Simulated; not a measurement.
TiZnH12O6F6: gradients before and after relaxing the atoms

Start: a Materials Project structure (computed, not necessarily an observed phase), atoms as given.

```
Ti Zn H O F
1.0
     4.69491    2.71061    3.18861
    -4.69491    2.71061    3.18861
     0.00000   -5.42121    3.18861
Ti Zn H O F
1 1 12 6 6
Direct
  0.50000 0.50000 0.50000
  0.00000 0.00000 0.00000
  0.94050 0.58153 0.81462
  0.83740 0.30708 0.24325
  0.81462 0.94050 0.58153
  0.75675 0.16260 0.69292
  0.69292 0.75675 0.16260
  0.58153 0.81462 0.94050
  0.41847 0.18538 0.05950
  0.30708 0.24325 0.83740
  0.24325 0.83740 0.30708
  0.18538 0.05950 0.41847
  0.16260 0.69292 0.75675
  0.05950 0.41847 0.18538
  0.93618 0.30682 0.13394
  0.86606 0.06382 0.69318
  0.69318 0.86606 0.06382
  0.30682 0.13394 0.93618
  0.13394 0.93618 0.30682
  0.06382 0.69318 0.86606
  0.75521 0.65288 0.43094
  0.65288 0.43094 0.75521
  0.56906 0.24479 0.34712
  0.43094 0.75521 0.65288
  0.34712 0.56906 0.24479
  0.24479 0.34712 0.56906
```

Atom numbers follow the list; atoms alike are taken as one site, whose name carries the number of the first.

The numbers come from a DFT calculation (PBE, plane waves and PAW, scalar-relativistic, 420 eV cutoff, Γ-centred 4×4×4 k-points, Fermi–Dirac smearing 0.02 eV).

The largest force at the start is 0.24 eV/Å. Relaxing the ions at fixed cell moves them by 0.318 Å at most (atom 21, F) and 0.188 Å rms.

```csv
site,atom,moved (Å),first shell before,first shell after,V_zz before (10²¹ V/m²),η before
Ti,1,0.000,6 F at 1.90 Å,6 F at 1.88 Å,0.51,0.00
Zn,2,0.000,6 O at 2.12 Å,6 O at 2.09 Å,-0.84,0.00
H3,3,0.015,1 O at 0.98 Å,1 O at 0.98 Å,3.64,0.12
H4,4,0.207,1 O at 0.98 Å,1 O at 0.98 Å,3.78,0.11
O,15,0.097,"2 H at 0.98 Å, 1 Zn at 2.12 Å","2 H at 0.98 Å, 1 Zn at 2.09 Å",-14.75,0.67
F,21,0.318,1 Ti at 1.90 Å; also 2 H at 1.89–1.92 Å,1 Ti at 1.88 Å; also 2 H at 1.74–1.77 Å,3.53,0.22
```

Task: How do the gradients change?

Result: 

```json
{"site": "Ti", "atom": "1", "V_zz after": "0.32", "η after": "0.00", "change of V_zz": "-0.19"}
{"site": "Zn", "atom": "2", "V_zz after": "-0.21", "η after": "0.00", "change of V_zz": "+0.63"}
{"site": "H3", "atom": "3", "V_zz after": "3.63", "η after": "0.12", "change of V_zz": "-0.01"}
{"site": "H4", "atom": "4", "V_zz after": "3.61", "η after": "0.12", "change of V_zz": "-0.17"}
{"site": "O", "atom": "15", "V_zz after": "-14.18", "η after": "0.69", "change of V_zz": "+0.57"}
{"site": "F", "atom": "21", "V_zz after": "3.93", "η after": "0.55", "change of V_zz": "+0.40"}
```

The largest change of V_zz is on Zn, from -0.84 to -0.21. The whole tensor moves most on O, by 3.21 along its most changed direction. In per cent, |V_zz| changes by -38 on Ti, -75 on Zn, -4 to 0 on H, -4 on O, +11 on F (all sites that start above 0.5). Where |V_zz| stays above 0.1, η moves most on F, from 0.22 to 0.55.

The lattice is static: at room temperature water may turn and average the couplings of its hydrogen.

Run times: of two timed runs behind this (inputs of 26 atoms), the shorter needed 27 s of wall time and the longer 78 s, on one thread of Arm Neoverse V2. Launch command: `dft run input.yaml --threads 1 --pin off --max-ram 2560MiB --backend cpu --events-out ev --progress --plain --runs-dir out`. The hosts were shared, so the times are rough. The program was a development build.
